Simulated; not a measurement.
HgF:

```xyz
4
Lattice="-1.8300 1.8300 5.4500 1.8300 -1.8300 5.4500 1.8300 1.8300 -5.4500" Properties=species:S:1:pos:R:3 pbc="T T T"
Hg    0.0000    0.0000    9.6901
Hg    0.0000    0.0000    1.2099
F     0.0000    0.0000    7.3793
F     0.0000    0.0000    3.5207
```

* Program: an electronic-structure code
* Task: relaxation of cell and atoms
* Functional: PBE
* Dispersion: D3(BJ)-ATM
* Potentials or basis: built-in PAW
* Cutoff: 420 eV (not typed: the program's choice for these potentials)
* k mesh: 10 × 10 × 10
* Occupations: fermi-dirac, width 0.05 eV
* Spin: no spin polarisation

At the start: volume 18.25 Å³/atom.

Q: Where does the relaxation end?

A: It ends after 12 steps and the volume is 19.35 Å³/atom (+6.0 %); space group I4/mmm (No. 139, to 0.05 Å).

The path:
```
step  energy change (eV)  largest force (eV/Å)  volume (Å³)
   1              0.0000                2.5505        73.01
   2             -0.1671                0.8418        76.02
   3             -0.2171                0.1836        76.50
   4             -0.2255                0.0841        75.31
   5             -0.2275                0.0709        76.83
   6             -0.2278                0.0116        76.84
   7             -0.2283                0.0014        76.62
   8             -0.2398                0.0010        76.62
   9             -0.2392                0.0023        77.26
  10             -0.2387                0.0035        77.45
  11             -0.2388                0.0002        77.41
  12             -0.2408                0.0002        77.41
```

Final structure:
```cif
data_structure
_symmetry_space_group_name_H-M 'P 1'
_symmetry_Int_Tables_number 1
_cell_length_a 6.0837
_cell_length_b 6.0837
_cell_length_c 6.0837
_cell_angle_alpha 143.985
_cell_angle_beta 143.985
_cell_angle_gamma 51.850
_cell_volume 77.41
loop_
_atom_site_label
_atom_site_type_symbol
_atom_site_fract_x
_atom_site_fract_y
_atom_site_fract_z
_atom_site_occupancy
Hg1 Hg 0.88345 0.88345 0.00000 1
Hg2 Hg 0.11655 0.11655 0.00000 1
F1 F 0.68663 0.68663 0.00000 1
F2 F 0.31337 0.31337 0.00000 1
```

Caveat: the plane-wave basis is chosen anew once the cell has moved, so the energies of steps on either side of that aren't comparable; the pressure holds a Pulay correction of +0.4 GPa for the finite cutoff.

Cost: the run behind this (4 atoms in its input) needed 81 s of wall time on 2 threads of Arm Neoverse V1, with a peak memory of 0.48 GiB. The command was `dft run input.yaml --threads 2 --pin off --max-ram 5632MiB --backend cpu --events-out ev --progress --plain --runs-dir out`. The host was shared, and the program was a development build.
